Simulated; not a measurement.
All numbers below come from DFT PBE, scalar-relativistic, plane waves, PAW. All cells share a 420 eV cutoff and Γ-centred k meshes spaced at most about 0.3 Å⁻¹ (about 0.25 or finer for metals, 2π included). No spin polarisation in the final relaxations.

These are static total energies at zero pressure.

Compare these two cells of Ga₂AsP, each relaxed at this level.

A. Space group P-6m2 (No. 187), hexagonal, a = 2.852 Å, c = 10.262 Å. Ga is surrounded by 1 As at 2.75 Å, 6 Ga at 2.85 Å and 3 P at 2.90 Å; P has 6 P at 2.85 Å and 6 Ga at 2.90 Å; As is surrounded by 2 Ga at 2.75 Å and 6 As at 2.85 Å.

B. Space group P3m1 (No. 156), trigonal, a = 3.343 Å, c = 8.958 Å. Around Ga on its first site lie 1 Ga at 2.70 Å, 1 As at 2.77 Å and 6 Ga at 3.34 Å; Ga on its second site is surrounded by 1 Ga at 2.70 Å, 3 P at 2.82 Å, 6 Ga at 3.34 Å and 1 As at 3.49 Å; P has 3 As at 2.41 Å and 3 Ga at 2.82 Å; around As lie 3 P at 2.41 Å, 1 Ga at 2.77 Å, 6 As at 3.34 Å and 1 Ga at 3.49 Å.

Task: Which is lower in energy, and by how much?

Result: B is lower, by 50 meV/atom. A has space group P-6m2 (No. 187), 18.1 Å³/atom and no gap on its mesh; B has space group P3m1 (No. 156), 21.7 Å³/atom and no gap. Counting As or P atoms around Ga (for each partner element, those within 1.25 times its shortest distance or 1.15 times the sum of covalent radii, where it is the nearest in units of that sum or under 1.3; the shortest distance is added where it is long for a bond; a slash parts the counts of unlike sites), A has Ga 4 and B has Ga 1/3 from 2.8 Å. The lower one is the more open, so pressure narrows the difference. Even the lower one lies +0.21 eV/atom against the reference forms of the elements (uncorrected), so neither is stable at this level. Both come from invented guesses. A third cell relaxed alike, in R3m (a Materials Project cell), lies 0.60 eV/atom below the lower of the two.

Cells relaxed within their symmetry can be saddle points.

Both cells forgo the bonding that makes III-V compounds stable, and the 50 meV/atom between them is minor beside the 0.60 eV/atom that separates B from the R3m cell. With four valence electrons per atom on average, Ga₂AsP can fill the bonding states of a tetrahedral sp³ network of polar Ga–As and Ga–P bonds, which is probably what the R3m cell has.

In B, the As–P contacts at 2.41 Å are close to a single bond and recall the buckled layers of grey arsenic, while the Ga–As and Ga–P contacts are stretched well beyond their usual lengths. Pnictogen–pnictogen bonding of this kind gains little from the electronegativity difference with Ga. A lacks even these short bonds and packs its atoms densely at long distances, which suggests why it lies higher still.

The missing gaps therefore reflect these bonding patterns and say nothing against the semiconducting character known for tetrahedral Ga(As,P) alloys. That pressure favours A over B doesn't make A a likely high-pressure phase, since other dense structures would compete.

Time and hardware: 3 of the runs behind this (PBE cell relaxation; inputs of 4 atoms) took 3.5 to 5.1 min of wall time each, on one thread of Intel Xeon Platinum 8259CL (Skylake/Cascade Lake). Launch command: `dft run input.yaml --threads 1 --pin off --max-ram 2560MiB --backend cpu --events-out ev --progress --plain --runs-dir out`. The hosts were shared, so the times are rough. The program was a development build.
